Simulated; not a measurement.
**CsGeBr₃ (Pm-3m): the band gap by level of theory**

All numbers come from an electronic-structure code. No magnetic order and no zero-point or thermal motion.

Structure: CsGeBr₃ (Pm-3m) from a database of computed structures, at its r2SCAN minimum. The symmetry is Pm-3m (No. 221, cubic); conventional cell a = 5.557 Å, 34.32 Å³ an atom. Cs is surrounded by 12 Br at 3.93 Å; Ge is surrounded by 6 Br at 2.78 Å; Br is surrounded by 2 Ge at 2.78 Å and 4 Cs at 3.93 Å.

```
Cs Ge Br
1.0
     5.55693    0.00000    0.00000
     0.00000    5.55693    0.00000
     0.00000    0.00000    5.55693
Cs Ge Br
1 1 3
Direct
  0.00000 0.00000 0.00000
  0.50000 0.50000 0.50000
  0.50000 0.50000 0.00000
  0.50000 0.00000 0.50000
  0.00000 0.50000 0.50000
```

Relaxed lattice by functional, symmetry kept:

| functional | k mesh | a (Å) | volume (Å³/atom) |
| --- | --- | --- | --- |
| PBE | 4×4×4 | 5.621 | 35.51 |
| r2SCAN | 4×4×4 | 5.557 | 34.32 |
| PBEsol | 4×4×4 | 5.491 | 33.12 |
| LDA | 4×4×4 | 5.403 | 31.55 |

Band edges at fixed r2SCAN geometry:

| level | k mesh | gap (eV) | kind | edges | least direct gap (eV) | rough cost |
| --- | --- | --- | --- | --- | --- | --- |
| LDA | 6×6×6 | 0.59 | direct | R | 0.59 | 8 core-seconds |
| PBE | 6×6×6 | 0.63 | direct | R | 0.63 | 16 core-seconds |
| PBE+SOC | 6×6×6 | 0.47 | direct | R | 0.47 | 60 core-seconds |
| r2SCAN | 6×6×6 | 0.75 | direct | R | 0.75 | 21 core-seconds |
| HSE06 | 4×4×4 | 1.10 | direct | R | 1.10 | 4 core-minutes |
| DDH-PBE0 | 4×4×4 | 1.19 | direct | R | 1.19 | 5 core-minutes |
| PBE0 | 4×4×4 | 1.71 | direct | R | 1.71 | 4 core-minutes |
| r2SCAN0 | 4×4×4 | 1.80 | direct | R | 1.80 | 6 core-minutes |

PBE, PBE+SOC: smearing of 0.02 eV; the others have fixed occupations.
Wave cutoffs: 420 eV, 500 eV (r2SCAN, r2SCAN0).
Costs come from shared machines and give only the order; PBE's includes the band path. The runs had 4 threads of Arm Neoverse V1, on a shared host.

The HSE06 gap is direct at R: 1.10 eV. Spin-orbit coupling changes the PBE gap by -0.159 eV, to 0.47 eV.

r2SCAN covers 25 % of the step from PBE to HSE06, while HSE06 needs about 11 times r2SCAN's rough cost (on a coarser mesh). Spin-orbit coupling moves the least or the direct gap by up to 0.16 eV, so it has to be included where a tenth of an eV counts. Among these functionals the gap stays direct.

r2SCAN (ground state on 4×4×4): The electronic dielectric tensor ε∞ is 6.94 in all directions. Born charges, averaged over directions: Cs +1.31, Ge +5.69, Br -2.33 e. PBE (ground state on 4×4×4): ε∞: 7.45 in all directions. Born charges, averaged over directions: Cs +1.34, Ge +5.49, Br -2.28 e.

Only the levels marked +SOC include spin-orbit coupling.
